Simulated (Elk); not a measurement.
## EuSi2 (P6/mmm): Fourier components of the computed spin density

```xyz
3
Lattice="4.0520 0.0000 0.0000 -2.0260 3.5091 0.0000 0.0000 0.0000 4.4820" Properties=species:S:1:pos:R:3 pbc="T T T"
Eu    0.0000    0.0000    0.0000
Si    0.0000    2.3394    2.2410
Si    2.0260    1.1697    2.2410
```

The geometry is a structure as deposited in COD, held fixed and not relaxed.

Functional, mesh and filling: LDA, 7×7×6 k mesh, Fermi–Dirac smearing of 0.05 eV. Elk is version 11.2.3 with local patches, all-electron APW+lo. Site moments are integrated in spheres about the atoms. Seed fields start moments on Eu1↑. DFT+U: U = 3.5 eV, J = 0.5 eV on Eu f.

Site moments (μB): Eu1 6.79, Si2 -0.01, Si3 -0.01. Cell moment 6.97 μB.

F_M is the Fourier component of the spin density over the cell (no orbital part, no thermal factor), F_c that of the electron density; indices refer to the reciprocal vectors of the cell shown.

| h k l | equivalent reflections | sin θ/λ (1/Å) | size of F_M (μB/cell) | size of F_c (e/cell) |
| --- | --- | --- | --- | --- |
| 0 0 0 | 1 | 0.000 | 6.971 | 91.00 |
| 0 0 1 | 2 | 0.112 | 6.249 | 34.02 |
| -1 1 0 | 6 | 0.142 | 5.853 | 44.58 |
| 0 -1 -1 | 12 | 0.181 | 5.273 | 63.14 |
| 0 0 2 | 2 | 0.223 | 4.708 | 68.52 |
| -1 -1 0 | 6 | 0.247 | 4.339 | 66.19 |
| -1 0 -2 | 12 | 0.265 | 4.103 | 38.71 |
| 1 1 -1 | 12 | 0.271 | 4.026 | 29.91 |
| 2 0 0 | 6 | 0.285 | ? | 37.81 |
| 2 -2 1 | 12 | 0.306 | 3.553 | 52.63 |
| -2 1 2 | 12 | 0.333 | 3.211 | 58.71 |
| 0 0 3 | 2 | 0.335 | 3.181 | 27.25 |
| -2 2 2 | 12 | 0.362 | 2.856 | 33.87 |
| 0 -1 -3 | 12 | 0.364 | 2.847 | 48.81 |
| -1 3 0 | 12 | 0.377 | 2.692 | 33.08 |
| 2 -3 -1 | 24 | 0.393 | 2.510 | 46.97 |
| 1 1 -3 | 12 | 0.416 | 2.279 | 24.48 |
| 0 3 0 | 6 | 0.427 | 2.166 | ? |
| -2 3 2 | 24 | 0.438 | 2.066 | ? |
| 0 2 -3 | 12 | 0.440 | 2.056 | 44.17 |
| 0 -3 1 | 12 | 0.442 | 2.032 | 23.71 |
| 0 0 -4 | 2 | 0.446 | 2.008 | 50.56 |
| 0 1 4 | 12 | 0.468 | 1.807 | 29.55 |
| 3 0 2 | 12 | 0.482 | 1.687 | 48.25 |
| 4 -2 0 | 6 | 0.494 | 1.597 | 47.56 |
| -3 2 3 | 24 | 0.504 | 1.519 | 40.72 |

Problem. Fill in "size of F_c (e/cell)" for the row "0 3 0".

Solution. 51.80.

Problem. Give the missing entry: row "2 0 0", column "size of F_M (μB/cell)".

Solution. 3.820.

Problem. Give the missing entry: row "-2 3 2", column "size of F_c (e/cell)".

Solution. 30.62.

Problem. One atom carries nearly all of the moment. What form factor |F_M|/|F_M(000)| does (0 -1 -1) give?

Solution. 0.76 at sin θ/λ = 0.181 1/Å.

Elk makes no search for lower states. Spin–orbit coupling is left out although heavy atoms are present. With open f shells a run can end in a state that isn't the lowest. The magnetic state is the one that this cell and start allow. It needn't be the compound's measured order, which may need a larger cell or be absent.

Run time: the Elk run behind this (3 atoms in its input) took 1.8 min of wall time on 2 threads of Arm Neoverse N1. Command: `OMP_NUM_THREADS=2 elk`. The host was shared, so the time is rough.
